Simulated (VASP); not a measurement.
Sn4Pt, 20 atoms in the cell. Symmetry: Ccce, No. 68, orthorhombic system. Conventional cell: a = 6.426 Å, b = 11.381 Å, c = 6.397 Å, α = 90.00°, β = 90.00°, γ = 90.00°. Sn (site symmetry 1) is surrounded by 2 Pt at 2.76 to 2.77 Å and 3 Sn at 3.01 to 3.17 Å. Pt (site symmetry 222) is surrounded by 8 Sn at 2.76 to 2.77 Å. 

- Program: VASP 6.6.1
- Task: core levels
- Functional: PBEsol
- Potentials or basis: VASP PAW PBE potentials, release 64 (Sn_d, Pt)
- Cutoff: 520 eV
- k mesh: 3 × 3 × 2
- Occupations: methfessel-paxton, width 0.1 eV
- Spin: no spin polarisation
- Further INCAR settings: ALGO = Fast; EDIFF = 1e-06; NELECT = 265.0

Potentials or basis: VASP PAW PBE potentials, release 64 (Sn_d, Pt).

The run is started by

```console
$ cat potpaw_PBE.64/Sn_d/POTCAR potpaw_PBE.64/Sn_d/POTCAR potpaw_PBE.64/Pt/POTCAR > POTCAR
$ mpirun -np 4 vasp_std > vasp.out
```

Hardware: 4 MPI ranks on Intel(R) Xeon(R) Platinum 8259CL CPU @ 2.50GHz (Skylake/Cascade Lake), on a shared host.

Question: Estimate the wall time of this run.

Answer: Wall time 14 min on 4 MPI ranks on Intel(R) Xeon(R) Platinum 8259CL CPU @ 2.50GHz (Skylake/Cascade Lake), with other jobs on the host, peak memory 0.91 GiB a rank. Counts: scf iterations 23, k points 10.
